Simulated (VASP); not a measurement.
ScAs:

```
As Sc
1.0
     0.00000    2.61803    2.61803
     2.61803    0.00000    2.61803
     2.61803    2.61803    0.00000
As Sc
1 1
Cartesian
  2.6180 2.6180 2.6180
  0.0000 0.0000 0.0000
```

The cell isn't the ideal one: volume scaled by 0.88.

- Program: VASP 6.6.1
- Task: relaxation of cell and atoms
- Functional: PBE
- Dispersion: dDsC
- Potentials or basis: VASP PAW PBE potentials, release 64 (As, Sc_sv)
- Cutoff: 600 eV
- k mesh: 6 × 6 × 6
- Occupations: gaussian, width 0.05 eV
- Spin: spin-orbit coupling, no magnetisation

At the start: pressure 13.3 GPa; volume 17.94 Å³/atom.

Where does the relaxation end?

Over 5 steps the energy falls by 108.3 meV/atom and the volume is 20.16 Å³/atom (+12.4 %); space group Fm-3m (No. 225, to 0.05 Å).

Step by step:
| step | energy change (eV) | largest force (eV/Å) | pressure (GPa) | volume (Å³) |
| --- | --- | --- | --- | --- |
| 1 | 0.0000 | 0.0000 | 13.33 | 35.89 |
| 2 | -0.1921 | 0.0000 | 2.94 | 39.08 |
| 3 | -0.2148 | 0.0000 | 0.29 | 40.17 |
| 4 | -0.2163 | 0.0000 | 0.06 | 40.30 |
| 5 | -0.2167 | 0.0000 | -0.03 | 40.33 |

Final structure:
```
As Sc
1.0
     0.00000    2.72186    2.72186
     2.72186    0.00000    2.72186
     2.72186    2.72186    0.00000
As Sc
1 1
Cartesian
  2.7219 2.7219 2.7219
  0.0000 0.0000 0.0000
```

Timing: the VASP run behind this (2 atoms in its input) took 3.4 min on one MPI rank of Intel Xeon Platinum 8488C (Sapphire Rapids). Launch command: `mpirun -np 1 vasp_ncl > vasp.out`. The host was shared with other jobs.
